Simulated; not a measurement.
**Sb: the effect of functional**

Sb:

```
Sb
1.0
     3.10145    0.00000    0.00000
     0.00000    4.31834    0.00000
    -0.03865    0.00000    4.37628
Sb
2
Direct
  0.01139 0.25000 0.24117
  0.98861 0.75000 0.75883
```

This isn't the form of Sb at room conditions, which is rhombohedral.

The cell isn't the ideal one: volume scaled by 0.98.

Alike in all runs:

- Program: an electronic-structure code
- Task: single point
- Potentials or basis: all-electron LAPW, scalar-relativistic
- Basis error allowed: 0.001 eV/atom
- k mesh: 9 × 6 × 6
- Occupations: fermi-dirac, width 0.05 eV
- Spin: no spin polarisation

| functional | cutoff | pressure (GPa) | largest force (eV/Å) |
| --- | --- | --- | --- |
| LDA | 209 eV (chosen from the basis error) | -2.3 | 0.05 |
| PBEsol | 208 eV (chosen from the basis error) | -1.1 | 0.07 |
| r2SCAN | 208 eV (chosen from the basis error) | ? | ? |

**Question.** What does the run with functional r2SCAN give?

**Answer.** Pressure 0.4 GPa; largest force 0.06 eV/Å.

Runs at the PBE level aren't shown here.

Wall-clock times with 2 atoms in the input: PBEsol single point, 30 s; r2SCAN single point, 36 s; LDA single point, 39 s. They ran on one thread of Intel Xeon at 2.7 GHz. This isn't a like-for-like benchmark. The hosts were shared, and the program was a development build.
